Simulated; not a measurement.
## MgCu2 (Fd-3m)

The calculation used an electronic-structure code, DFT r2SCAN, scalar-relativistic, plane waves, PAW.

Settings: cutoff 500 eV, Γ-centred mesh 10×10×10 on the computed 6-atom cell, Gaussian smearing of 0.10 eV; no spin polarisation.

The structure is relaxed at this level of theory with its symmetry kept. Whether it is the stable form of this composition wasn't checked.

```yaml
crystal:
  lattice:
    - [0.00000, 3.47912, 3.47912]
    - [3.47912, 0.00000, 3.47912]
    - [3.47912, 3.47912, 0.00000]
  atoms:
    - { symbol: Mg, position: [0.00000, 0.00000, 0.00000] }
    - { symbol: Mg, position: [0.25000, 0.25000, 0.25000] }
    - { symbol: Cu, position: [0.62500, 0.62500, 0.62500] }
    - { symbol: Cu, position: [0.12500, 0.62500, 0.62500] }
    - { symbol: Cu, position: [0.62500, 0.62500, 0.12500] }
    - { symbol: Cu, position: [0.62500, 0.12500, 0.62500] }
```

* Space group: Fd-3m (No. 227)
* Volume per atom: 94.7 bohr³
* Formation energy from the elements' standard states (uncorrected): -0.129 eV/atom
* Generalised Kohn–Sham band gap: none (metal)
* Density of states at the Fermi level: 2.45 states/eV per cell
* Bulk modulus: 104 GPa
* Its pressure derivative: 4.6
* Bader charges (e): Mg (2 in the cell) 1.56, Cu (4 in the cell) -0.78

Cost: 6 runs of about 6.4 core-minutes in all, on Arm Neoverse V2 (shared hosts).